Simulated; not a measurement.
**SiC (Moissanite 3C): the effect of functional**

SiC (Moissanite 3C):

```
Si C
1.0
     0.00000    2.17900    2.17900
     2.17900    0.00000    2.17900
     2.17900    2.17900    0.00000
Si C
1 1
Direct
  0.00000 0.00000 0.00000
  0.75000 0.75000 0.75000
```

Alike in all runs:

- Program: an electronic-structure code
- Task: single point
- Potentials or basis: all-electron PAW datasets made for the crystal
- k mesh: 8 × 8 × 8
- Occupations: fermi-dirac, width 0.05 eV
- Spin: no spin polarisation

```tsv
functional	cutoff	gap on the mesh (eV)	pressure (GPa)
PBE	340 eV (chosen from the basis error)	?	?
HSE06	430 eV (chosen from the basis error)	2.23	-1.5
PBE0	430 eV (chosen from the basis error)	2.95	-1.6
```

Problem. What does the run with functional PBE give?

Solution. gap on the mesh 1.36 eV; pressure 3.3 GPa.

A k mesh can miss the band edges.

The runs don't all hold the same shells in valence.

Time and hardware: 3 timed runs behind this (inputs of 2 atoms) took 7.7 s to 6.4 min of wall time each, on one thread of Intel Xeon Platinum 8259CL (Skylake/Cascade Lake). The hosts were shared with other jobs. The program was a development build.
